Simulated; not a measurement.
# SrGd2Al2O7: a single-point run

The task is a single-point run on SrGd2Al2O7. The structure is shown as the input types it.

Computed with an electronic-structure code (DFT PBE, scalar-relativistic, plane waves, PAW; settings changed, unless a step's input says otherwise).

2 further runs of the same task are left out: 2 set aside as unsound or not needed. Runs told in other sessions of the task aren't counted.

### 1 Starting point

It takes space group I4/mmm (No. 139, tetragonal). The conventional cell has a = 3.743 Å, b = 3.743 Å, c = 19.837 Å, α = 90.00°, β = 90.00°, γ = 90.00°. Al (site symmetry 4mm) is surrounded by 6 O at 1.88 to 2.16 Å. Gd (site symmetry 4mm) has 5 O at 2.27 to 2.42 Å in its first shell of neighbours. O (site symmetry 2mm) has 2 Al at 1.88 Å and 2 Gd at 2.42 Å and 2 Sr at 2.79 Å in its first shell of neighbours. Around O (site symmetry 4mm) lie 1 Al at 2.16 Å and 1 Gd at 2.27 Å. Around O (site symmetry 4/mmm) lie 2 Al at 1.89 Å and 4 Sr at 2.65 Å. Around Sr (site symmetry 4/mmm) lie 12 O at 2.65 to 2.79 Å.

Coordinates:

```cif
data_structure
_symmetry_space_group_name_H-M 'P 1'
_symmetry_Int_Tables_number 1
_cell_length_a 10.2654
_cell_length_b 10.2654
_cell_length_c 10.2654
_cell_angle_alpha 158.994
_cell_angle_beta 158.994
_cell_angle_gamma 29.879
_cell_volume 138.92
loop_
_atom_site_label
_atom_site_type_symbol
_atom_site_fract_x
_atom_site_fract_y
_atom_site_fract_z
_atom_site_occupancy
Al1 Al 0.09521 0.09521 0.00000 1
Al2 Al 0.90479 0.90479 0.00000 1
Gd1 Gd 0.68179 0.68179 0.00000 1
Gd2 Gd 0.31821 0.31821 0.00000 1
O1 O 0.39547 0.89547 0.50000 1
O2 O 0.89547 0.39547 0.50000 1
O3 O 0.60453 0.10453 0.50000 1
O4 O 0.10453 0.60453 0.50000 1
O5 O 0.79597 0.79597 0.00000 1
O6 O 0.20403 0.20403 0.00000 1
O7 O 0.00000 0.00000 0.00000 1
Sr1 Sr 0.50000 0.50000 0.00000 1
```

### 2 The run

The input, input.yaml:

```yaml
crystal:
  lattice:
    - [-1.8712630062, 1.8712630062, 9.9183763105]
    - [1.8712630062, -1.8712630062, 9.9183763105]
    - [1.8712630062, 1.8712630062, -9.9183763105]
  atoms:
    - { symbol: Al, position: [0.0952125906, 0.0952125906, 0.0] }
    - { symbol: Al, position: [0.9047874094, 0.9047874094, 0.0] }
    - { symbol: Gd, position: [0.6817852546, 0.6817852546, 0.0], spin: 7.47 }
    - { symbol: Gd, position: [0.3182147454, 0.3182147454, 0.0], spin: 7.47 }
    - { symbol: O, position: [0.3954651773, 0.8954651773, 0.5] }
    - { symbol: O, position: [0.8954651773, 0.3954651773, 0.5] }
    - { symbol: O, position: [0.6045348227, 0.1045348227, 0.5] }
    - { symbol: O, position: [0.1045348227, 0.6045348227, 0.5] }
    - { symbol: O, position: [0.7959719906, 0.7959719906, 0.0] }
    - { symbol: O, position: [0.2040280094, 0.2040280094, 0.0] }
    - { symbol: O, position: [0.0, 0.0, 0.0] }
    - { symbol: Sr, position: [0.5, 0.5, 0.0] }
basis:
  ecutwfc: 420
kpoints:
  mp_grid: { grid: [8, 8, 8] }
hamiltonian:
  xc: pbe
scf:
  occupations: { method: gaussian, width: 0.02 }
  lower_state_search: "off"
  max_iter: 5
output:
  forces: true
  eigenvalues: true
  stress: true
magnetization:
  spin_polarized: true
```

Launch:

```bash
$ dft run input.yaml --threads 8 --pin off --max-ram 14336MiB --backend cpu --events-out ev --progress --plain --runs-dir out
```

**Question.** How will this run end, and is anything wrong with its input?

No self-consistency after 5 cycles. The density residual dr2 fell from 1.5e3 to 6.27 eV (threshold 1.0e-7) and was still falling. The test that failed last is that of the onsite residual, at 39.8. Its numbers are not properties of the system.

Look at the input: scf.max_iter is 5. The limit on iterations ended the loop before it was done.

What to do: allow more cycles.

Timing: one of the runs behind this, the PBE cell relaxation (12 atoms in its input), took 5.5 min of wall time on 8 threads of AMD EPYC 7R43 (Zen 3), with a peak memory of 1.4 GiB. The host was shared, and the program was a development build.
